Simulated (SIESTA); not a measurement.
**ZrPbO3 under changes of volume**

One of the cells (14.359 Å³/atom); the others are scaled copies at fixed shape and fractional positions:

```xyz
5
Lattice="4.1340 0.0000 0.0000 0.0000 2.9450 2.9485 0.0000 -2.9450 2.9485" Properties=species:S:1:pos:R:3 pbc="T T T"
Pb    0.0000    0.0000    0.0000
Zr    2.0670    0.0000    3.1313
O     0.0000    0.0000    3.0664
O     2.0670   -1.4136    1.6394
O     2.0670    1.4136    1.6394
```

```yaml
Program: SIESTA 5.4.2
Functional: LDA
Potentials_or_basis: PseudoDojo 0.4 standard (LDA files)
Basis: DZP (energy shift 0.003 Ry; two zetas on semicore shells)
Grid_cutoff: 800 Ry
Energy_shift: 0.003 Ry
k_mesh: 5 × 5 × 5
Occupations: fermi-dirac, width 0.05 eV
Spin: no spin polarisation
```

```csv
volume (Å³/atom),energy over the lowest point (meV/atom),pressure (GPa),gap on the mesh (eV),largest force (eV/Å)
13.497,17.21,9.0,3.02,1.122
13.784,4.95,4.7,2.94,1.074
14.072,0.00,0.9,2.85,1.032
14.359,?,?,?,?
14.646,9.17,-5.7,2.70,0.944
14.933,22.03,-8.5,2.63,0.912
15.220,39.65,-11.0,2.56,0.876
```

Problem. What does the run at 14.359 Å³/atom give?

Solution. Energy over the lowest point 1.66 meV/atom; pressure -2.6 GPa; gap on the mesh 2.77 eV; largest force 0.983 eV/Å.

Worked out: A Birch-Murnaghan fit of order 3 (a polynomial in V^(-2/3)) to the other rows has its minimum at 14.14 Å³/atom with B0 = V·E''(V) = 176 GPa and B' = 4.2 at fixed shape and positions, which overstates the stiffness. It gives 1.63 meV/atom at 14.359 Å³/atom, against the run's 1.66, and -dE/dV = -2.6 GPa, against -2.6. A straight line through the other rows of the gap, of slope -3.84 eV per unit of ln V, gives 2.78 eV, against the run's 2.77.

Energies are extrapolated to zero smearing.

Caveats: spin-orbit coupling is left out, which as a rule narrows the gap of such compounds by several tenths of an eV; an odd mesh through Γ misses points on the zone boundary, where band edges often lie; the basis of atomic orbitals isn't converged, which shifts pressures, moduli and gaps; forces of over 1 eV/Å show positions far from the minimum, so gaps and moduli don't describe the material at rest (some runs).

Time and hardware: 7 timed runs behind this (LDA single point; inputs of 5 atoms) needed 1.7 to 1.9 min of wall time each (median 1.8 min), on one thread of Intel Xeon Platinum 8488C (Sapphire Rapids). Launch command of the longest: `siesta ZrPbO3.fdf > ZrPbO3.out 2>&1`. The hosts were shared with other jobs, which can slow a run.
